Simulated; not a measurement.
# A film clamped to a substrate in Ti

These are results of an electronic-structure code, DFT PBEsol, scalar-relativistic, plane waves, PAW, not measurements. Cutoff 420 eV, Γ-centred 24×24×14 k-points, Gaussian smearing of 0.15 eV. No spin polarisation. Energies are free energies at this smearing, counted from the undisturbed cell; pressure is positive in compression.

Reference structure (relaxed at this level):

```xyz
2
Lattice="2.9004 0.0000 0.0000 -1.4502 2.5119 0.0000 0.0000 0.0000 4.5910" Properties=species:S:1:pos:R:3 pbc="T T T"
Ti    0.0000    1.6746    1.1477
Ti    1.4502    0.8373    3.4432
```

The cell (2 atoms, V0 = 33.45 Å³) is strained by p along both x and y and by q along z, fractional coordinates fixed. τp = (1/V0) ∂E/∂p = (σxx + σyy)(1 + p)(1 + q) and τq = (1/V0) ∂E/∂q = σzz(1 + p)², with tension positive.

| p | q | ΔE (meV/atom) | τp (GPa) | τq (GPa) |
| --- | --- | --- | --- | --- |
| 0.000 | 0.000 | 0.00 | -0.10 | 0.00 |
| -0.040 | 0.000 | 49.45 | -24.42 | -7.32 |
| 0.040 | 0.000 | 41.58 | 19.17 | 6.04 |
| 0.000 | -0.040 | 17.76 | -7.15 | -8.79 |
| 0.000 | 0.040 | 15.54 | 6.12 | 7.17 |

Problem. Get the second derivatives of the energy density.

Solution. Central differences give A = ∂τp/∂p = 545 GPa (C11 + C22 + 2 C12), C = ∂τq/∂q = 199 GPa (C33) and the cross term B = ∂τq/∂p = 167 GPa (C13 + C23); ∂τp/∂q = 166 GPa must equal B, and any difference shows higher-order terms. Steps this large leave an error of some per cent of A or C in all of these, which can swamp a small B. The ions are clamped.

Problem. A film of this crystal grows with z along the normal on a substrate that imposes p. How does its thickness respond, and what does the misfit cost?

Solution. Count p and q from the stress-free cell. A free surface needs τq = 0, so q = −(B/C) p = -0.84 p. The energy density left is (A − B²/C) p²/2 = M p², with the biaxial modulus M = 202 GPa; a misfit of 1 % costs 2.11 meV/atom, against 2.84 meV/atom if the thickness were held.

In a metal these slopes depend on the k mesh and the smearing.

Stretching the basal plane thins the film, but by less than half of what constant volume would require, so the misfit also changes the atomic density. Titanium resists both kinds of deformation: the electron gas and core repulsion oppose a change of volume, while the partly directional d bonding opposes a change of shape. Free thickness therefore relieves only a modest part of the misfit energy. The larger A is no sign of stiffer bonds in the plane, since p strains two axes at once and q only one.

For both strains, compression costs more than equal extension, as expected when repulsion steepens at short distances. A single harmonic modulus thus probably understates the cost of a large compressive misfit and overstates that of a tensile one. Clamping the ions does no harm here, because these strains keep the hcp symmetry, which fixes the fractional positions. The modulus describes a coherent, bulk-like film and doesn't show at what thickness misfit dislocations would become favourable.

Run times: 25 of the runs behind this (PBEsol single point; inputs of 2 atoms) needed 2.2 to 7.7 s of wall time each (median 2.8 s), on 1 to 2 threads of AMD EPYC 9R45 (Zen 5) or Intel Xeon 6975P-C (Granite Rapids). Launch command of the longest: `dft run input.yaml --threads 1 --pin off --max-ram 2560MiB --backend cpu --events-out ev --progress --plain --runs-dir out`. The hosts were shared, so the times are rough. The program was a development build.
